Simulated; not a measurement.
**TiS: hydrostatic pressure series**

These are results of an electronic-structure code, DFT PBEsol, scalar-relativistic, plane waves, PAW, not measurements. (420 eV cutoff, 15×15×14 k-mesh, Gaussian smearing of 0.10 eV, no spin polarisation)

Reference structure (relaxed):

```xyz
2
Lattice="3.2205 0.0000 0.0000 -1.6103 2.7890 0.0000 0.0000 0.0000 3.1855" Properties=species:S:1:pos:R:3 pbc="T T T"
Ti    1.6103    0.9297    0.0000
S     0.0000    0.0000    1.5927
```

Cell and atoms are relaxed at each pressure within the symmetry of the start, at zero temperature, so transitions that lower the symmetry aren't seen. The k-mesh given is that at zero pressure and may differ at others. a, b and c are the lengths of the cell vectors above. ΔH is E + PV over the energy at zero pressure.

```csv
P (GPa),V (Å³/atom),V/V0,a (Å),b (Å),c (Å),ΔH (eV/atom)
-2,14.49,1.013,3.237,3.237,3.195,-0.180
0,14.31,1.000,3.221,3.221,3.185,0.000
2,14.13,0.988,3.205,3.205,3.176,0.177
5,13.88,0.970,3.182,3.182,3.165,0.440
10,13.51,0.944,3.148,3.148,3.148,0.867
20,12.89,0.901,3.090,3.090,3.119,1.690
40,11.97,0.837,2.999,2.999,3.075,3.239
```

Run times: 7 of the runs behind this (inputs of 2 atoms) needed 31 to 49 s of wall time each (median 32 s), on one thread (processor not recorded). Of these: PBEsol cell relaxation, 37 s. The program was a development build.
